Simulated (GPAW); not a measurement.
# SnSb (Stistaite) (R-3m) in GPAW: relaxation of cell and atoms with PBEsol+D3

Aim: the relaxation of cell and atoms of SnSb (Stistaite) with PBEsol+D3.

All numbers are computed with GPAW 26.7.0; they aren't measurements. Logs are shortened: lines on timing, memory, paths and dates and some standing lists are left out, and cuts for length are marked. The log counts tension as positive stress, the text compression.

### Step 1. The structure

Symmetry: R-3m, No. 166, trigonal system. The conventional cell has a = 4.307 Å, b = 4.307 Å, c = 10.721 Å, α = 90.00°, β = 90.00°, γ = 120.00°. Sb (site symmetry -3m) is surrounded by 6 Sn at 3.06 Å. Sn (site symmetry -3m) is surrounded by 6 Sb at 3.06 Å.

### Step 2. Relaxation of cell and atoms, PBEsol+D3, target pressure 5 GPa, at which the enthalpy is minimised

Input file run.py:

```python
from ase.calculators.mixing import SumCalculator
from ase.filters import FrechetCellFilter
from ase.io import read, write
from ase.optimize import LBFGS
from ase.units import GPa
from dftd3.ase import DFTD3
from gpaw import GPAW, PW, setup_paths

setup_paths.insert(0, '.')

atoms = read('POSCAR')

calc = GPAW(mode=PW(600),
            xc='PBEsol',
            kpts={'size': (5, 5, 5), 'gamma': True},
            occupations={'name': 'fermi-dirac', 'width': 0.05},
            nbands=25,
            convergence={'density': 1e-05, 'energy': 1e-05},
            maxiter=150,
            txt='gpaw.txt')
atoms.calc = SumCalculator([calc, DFTD3(method='pbesol', damping='d3zero')])
opt = LBFGS(FrechetCellFilter(atoms, scalar_pressure=5 * GPa), trajectory='relax.traj', logfile='-')
done = opt.run(fmax=0.02, steps=40)
calc.write('gs.gpw')
write('result.traj', atoms)
print('Converged:', done)
print('Cell:', atoms.cell.cellpar().round(4))
print('Volume:', round(atoms.get_volume(), 4))
print(atoms.get_scaled_positions().round(5))
```

Input file POSCAR:

```
SnSb
1.0
    2.1534146819      1.2432745463      3.5737473948
   -2.1534146819      1.2432745463      3.5737473948
    0.0000000000     -2.4865490925      3.5737473948
Sb Sn
1 1
Direct
    0.5000000000      0.5000000000      0.5000000000
    0.0000000000      0.0000000000      0.0000000000
```

Potentials or basis: PAW data sets generated in the run's folder for this functional, pw.

Launch:

```console
$ gpaw-setup -f PBEsol Sb Sn
$ OMP_NUM_THREADS=1 python run.py
```

gpaw.txt:

```text
__  _  _
 | _ |_)|_||  |
 |__||  | ||/\| - 26.7.0

Input parameters:
  mode=PW(ecut=600.0),
  convergence={'density': 1e-05, 'energy': 1e-05},
  kpts=MonkhorstPack(size=(5, 5, 5), gamma=True),
  maxiter=150,
  nbands=25,
  occupations=Occupations(name='fermi-dirac', width=0.05),
  xc=XC(name='PBEsol')

Diagonalizing LCAO Hamiltonian
Converting LCAO to pw mode

       Sb

       Sn

Atoms  # Å, Bohr magnetons
|   | symbol |        x |        y |        z |    initial magnetic moments |
|---|--------|----------|----------|----------|-----------------------------|
| 0 |     Sb | 0.000000 | 0.000000 | 5.360621 | ( 0.0000,  0.0000,  0.0000) |
| 1 |     Sn | 0.000000 | 0.000000 | 0.000000 | ( 0.0000,  0.0000,  0.0000) |

Unit cell  # Å
| periodic |         x |         y |        z |  lengths |    angles |
|----------|-----------|-----------|----------|----------|-----------|
|      yes |  2.153415 |  1.243275 | 3.573747 | 4.353688 | 59.289200 |
|      yes | -2.153415 |  1.243275 | 3.573747 | 4.353688 | 59.289200 |
|      yes |  0.000000 | -2.486549 | 3.573747 | 4.353688 | 59.289200 |
[... 208 lines left out ...]
Stress tensor  # eV/Ang^3
|         x |         y |         z |
|-----------|-----------|-----------|
|  0.007706 |  0.000000 | -0.000000 |
|  0.000000 |  0.007706 | -0.000000 |
| -0.000000 | -0.000000 |  0.013144 |

Forces  # eV/Ang
|        x |       y |        z |
|----------|---------|----------|
| -0.00000 | 0.00000 | -0.00000 |  # Sb   0
|  0.00000 | 0.00000 |  0.00000 |  # Sn   1

Interpolating wave functions to new cell

       Sb

       Sn

Atoms  # Å, Bohr magnetons
|   | symbol |         x |         y |        z |    initial magnetic moments |
|---|--------|-----------|-----------|----------|-----------------------------|
| 0 |     Sb |  0.000000 |  0.000000 | 5.306383 | ( 0.0000,  0.0000,  0.0000) |
| 1 |     Sn | -0.000000 | -0.000000 | 0.000000 | ( 0.0000,  0.0000,  0.0000) |

Unit cell  # Å
| periodic |         x |         y |        z |  lengths |    angles |
|----------|-----------|-----------|----------|----------|-----------|
|      yes |  2.134024 |  1.232079 | 3.537589 | 4.311219 | 59.338589 |
|      yes | -2.134024 |  1.232079 | 3.537589 | 4.311219 | 59.338589 |
|      yes | -0.000000 | -2.464158 | 3.537589 | 4.311219 | 59.338589 |
[... 208 lines left out ...]
Stress tensor  # eV/Ang^3
|         x |         y |         z |
|-----------|-----------|-----------|
| -0.002255 | -0.000000 | -0.000000 |
|  0.000000 | -0.002255 |  0.000000 |
| -0.000000 |  0.000000 |  0.002982 |

Forces  # eV/Ang
|       x |       y |        z |
|---------|---------|----------|
| 0.00000 | 0.00000 | -0.00000 |  # Sb   0
| 0.00000 | 0.00000 | -0.00000 |  # Sn   1

Interpolating wave functions to new cell

       Sb

       Sn

Atoms  # Å, Bohr magnetons
|   | symbol |        x |        y |        z |    initial magnetic moments |
|---|--------|----------|----------|----------|-----------------------------|
| 0 |     Sb | 0.000000 | 0.000000 | 5.129280 | ( 0.0000,  0.0000,  0.0000) |
| 1 |     Sn | 0.000000 | 0.000000 | 0.000000 | ( 0.0000,  0.0000,  0.0000) |

Unit cell  # Å
| periodic |         x |         y |        z |  lengths |    angles |
|----------|-----------|-----------|----------|----------|-----------|
|      yes |  2.072061 |  1.196305 | 3.419520 | 4.173452 | 59.535597 |
|      yes | -2.072061 |  1.196305 | 3.419520 | 4.173452 | 59.535597 |
|      yes | -0.000000 | -2.392610 | 3.419520 | 4.173452 | 59.535597 |
[... 208 lines left out ...]
Stress tensor  # eV/Ang^3
|         x |         y |         z |
|-----------|-----------|-----------|
| -0.046230 | -0.000000 | -0.000000 |
| -0.000000 | -0.046230 |  0.000000 |
| -0.000000 |  0.000000 | -0.042347 |

Forces  # eV/Ang
|       x |       y |       z |
|---------|---------|---------|
| 0.00000 | 0.00000 | 0.00000 |  # Sb   0
| 0.00000 | 0.00000 | 0.00000 |  # Sn   1

Interpolating wave functions to new cell

       Sb

       Sn

Atoms  # Å, Bohr magnetons
|   | symbol |        x |        y |        z |    initial magnetic moments |
|---|--------|----------|----------|----------|-----------------------------|
| 0 |     Sb | 0.000000 | 0.000000 | 5.151682 | ( 0.0000,  0.0000,  0.0000) |
| 1 |     Sn | 0.000000 | 0.000000 | 0.000000 | ( 0.0000,  0.0000,  0.0000) |

Unit cell  # Å
| periodic |         x |         y |        z |  lengths |    angles |
|----------|-----------|-----------|----------|----------|-----------|
|      yes |  2.081332 |  1.201657 | 3.434455 | 4.191826 | 59.540261 |
|      yes | -2.081332 |  1.201657 | 3.434455 | 4.191826 | 59.540261 |
|      yes | -0.000000 | -2.403315 | 3.434455 | 4.191826 | 59.540261 |
[... 207 lines left out ...]
Stress tensor  # eV/Ang^3
|         x |         y |         z |
|-----------|-----------|-----------|
| -0.038643 |  0.000000 | -0.000000 |
|  0.000000 | -0.038643 |  0.000000 |
| -0.000000 |  0.000000 | -0.034822 |

Forces  # eV/Ang
|        x |        y |       z |
|----------|----------|---------|
|  0.00000 | -0.00000 | 0.00000 |  # Sb   0
| -0.00000 |  0.00000 | 0.00000 |  # Sn   1

Interpolating wave functions to new cell

       Sb

       Sn

Atoms  # Å, Bohr magnetons
|   | symbol |        x |        y |        z |    initial magnetic moments |
|---|--------|----------|----------|----------|-----------------------------|
| 0 |     Sb | 0.000000 | 0.000000 | 5.147626 | ( 0.0000,  0.0000,  0.0000) |
| 1 |     Sn | 0.000000 | 0.000000 | 0.000000 | ( 0.0000,  0.0000,  0.0000) |

Unit cell  # Å
| periodic |         x |         y |        z |  lengths |    angles |
|----------|-----------|-----------|----------|----------|-----------|
|      yes |  2.081154 |  1.201555 | 3.431751 | 4.189493 | 59.571155 |
|      yes | -2.081154 |  1.201555 | 3.431751 | 4.189493 | 59.571155 |
|      yes | -0.000000 | -2.403109 | 3.431751 | 4.189493 | 59.571155 |
[... 205 lines left out ...]
Stress tensor  # eV/Ang^3
|         x |         y |         z |
|-----------|-----------|-----------|
| -0.039086 |  0.000000 |  0.000000 |
| -0.000000 | -0.039086 |  0.000000 |
|  0.000000 |  0.000000 | -0.035518 |

Forces  # eV/Ang
|       x |        y |       z |
|---------|----------|---------|
| 0.00000 | -0.00000 | 0.00000 |  # Sb   0
| 0.00000 |  0.00000 | 0.00000 |  # Sn   1

Interpolating wave functions to new cell

       Sb

       Sn

Atoms  # Å, Bohr magnetons
|   | symbol |         x |        y |        z |    initial magnetic moments |
|---|--------|-----------|----------|----------|-----------------------------|
| 0 |     Sb | -0.000000 | 0.000000 | 5.130919 | ( 0.0000,  0.0000,  0.0000) |
| 1 |     Sn |  0.000000 | 0.000000 | 0.000000 | ( 0.0000,  0.0000,  0.0000) |

Unit cell  # Å
| periodic |         x |         y |        z |  lengths |    angles |
|----------|-----------|-----------|----------|----------|-----------|
|      yes |  2.082463 |  1.202310 | 3.420613 | 4.181243 | 59.741973 |
|      yes | -2.082463 |  1.202310 | 3.420613 | 4.181243 | 59.741973 |
|      yes | -0.000000 | -2.404621 | 3.420613 | 4.181243 | 59.741973 |
[... 206 lines left out ...]
Stress tensor  # eV/Ang^3
|         x |         y |         z |
|-----------|-----------|-----------|
| -0.039719 |  0.000000 |  0.000000 |
|  0.000000 | -0.039719 |  0.000000 |
|  0.000000 |  0.000000 | -0.037604 |

Forces  # eV/Ang
|        x |       y |        z |
|----------|---------|----------|
|  0.00000 | 0.00000 |  0.00000 |  # Sb   0
| -0.00000 | 0.00000 | -0.00000 |  # Sn   1

Interpolating wave functions to new cell

       Sb

       Sn

Atoms  # Å, Bohr magnetons
|   | symbol |         x |        y |        z |    initial magnetic moments |
|---|--------|-----------|----------|----------|-----------------------------|
| 0 |     Sb | -0.000000 | 0.000000 | 5.118927 | ( 0.0000,  0.0000,  0.0000) |
| 1 |     Sn |  0.000000 | 0.000000 | 0.000000 | ( 0.0000,  0.0000,  0.0000) |

Unit cell  # Å
| periodic |         x |         y |        z |  lengths |    angles |
|----------|-----------|-----------|----------|----------|-----------|
|      yes |  2.085027 |  1.203791 | 3.412618 | 4.176411 | 59.899313 |
|      yes | -2.085027 |  1.203791 | 3.412618 | 4.176411 | 59.899313 |
|      yes | -0.000000 | -2.407582 | 3.412618 | 4.176411 | 59.899313 |
[... 206 lines left out ...]
Stress tensor  # eV/Ang^3
|         x |         y |         z |
|-----------|-----------|-----------|
| -0.039228 |  0.000000 | -0.000000 |
| -0.000000 | -0.039228 |  0.000000 |
| -0.000000 |  0.000000 | -0.038407 |

Forces  # eV/Ang
|       x |       y |        z |
|---------|---------|----------|
| 0.00000 | 0.00000 | -0.00000 |  # Sb   0
| 0.00000 | 0.00000 | -0.00000 |  # Sn   1

Interpolating wave functions to new cell

       Sb

       Sn

Atoms  # Å, Bohr magnetons
|   | symbol |         x |        y |        z |    initial magnetic moments |
|---|--------|-----------|----------|----------|-----------------------------|
| 0 |     Sb | -0.000000 | 0.000000 | 5.113078 | ( 0.0000,  0.0000,  0.0000) |
| 1 |     Sn |  0.000000 | 0.000000 | 0.000000 | ( 0.0000,  0.0000,  0.0000) |

Unit cell  # Å
| periodic |         x |         y |        z |  lengths |    angles |
|----------|-----------|-----------|----------|----------|-----------|
|      yes |  2.087505 |  1.205222 | 3.408719 | 4.174877 | 60.002108 |
|      yes | -2.087505 |  1.205222 | 3.408719 | 4.174877 | 60.002108 |
|      yes |  0.000000 | -2.410443 | 3.408719 | 4.174877 | 60.002108 |
[... 206 lines left out ...]
Stress tensor  # eV/Ang^3
|         x |         y |         z |
|-----------|-----------|-----------|
| -0.038265 |  0.000000 |  0.000000 |
|  0.000000 | -0.038265 |  0.000000 |
|  0.000000 |  0.000000 | -0.038283 |

Forces  # eV/Ang
|       x |       y |       z |
|---------|---------|---------|
| 0.00000 | 0.00000 | 0.00000 |  # Sb   0
| 0.00000 | 0.00000 | 0.00000 |  # Sn   1

# Writing to gs.gpw (mode='')
```

It took 1.8 min on 1 thread of Arm Neoverse V1, shared host; peak memory 0.24 GiB.

What came out:

```
Free energy                                            : -9.6955 eV
Relaxed volume                                         : 25.73 Å³/atom
Relaxed cell                                           : a = 4.175 Å, b = 4.175 Å, c = 4.175 Å, α = 60.00°, β = 60.00°, γ = 60.00°
Space group after relaxing (to 0.05 Å)                 : Fm-3m (No. 225)
Energy change on relaxing (the enthalpy is what falls) : +17.2 meV/atom
Ionic steps                                            : 8
Pressure after relaxing                                : 5.1 GPa
Band gap on the k mesh                                 : none (metal or under the smearing width)
Dispersion energy per atom                             : -0.215 eV
```

Step by step:
| step | energy change (eV) | largest force (eV/Å) | pressure (GPa) | volume (Å³) |
| --- | --- | --- | --- | --- |
| 1 | 0.0000 | 0.0000 | -2.36 | 57.41 |
| 2 | -0.0163 | 0.0000 | -0.80 | 55.81 |
| 3 | 0.0558 | 0.0000 | 6.09 | 50.86 |
| 4 | 0.0324 | 0.0000 | 4.91 | 51.54 |
| 5 | 0.0338 | 0.0000 | 5.00 | 51.49 |
| 6 | 0.0368 | 0.0000 | 5.17 | 51.39 |
| 7 | 0.0365 | 0.0000 | 5.16 | 51.39 |
| 8 | 0.0344 | 0.0000 | 5.05 | 51.46 |

Final structure:
```yaml
crystal:
  lattice:
    - [2.08751, 1.20522, 3.40872]
    - [-2.08751, 1.20522, 3.40872]
    - [0.00000, -2.41044, 3.40872]
  atoms:
    - { symbol: Sb, position: [0.50000, 0.50000, 0.50000] }
    - { symbol: Sn, position: [0.00000, 0.00000, 0.00000] }
```

Caveat: the real-space grid changes only in steps as the cell moves; pairwise dispersion overbinds metals, which lowers pressure and volume. Spin-orbit coupling is left out, which matters for the levels of Sb.
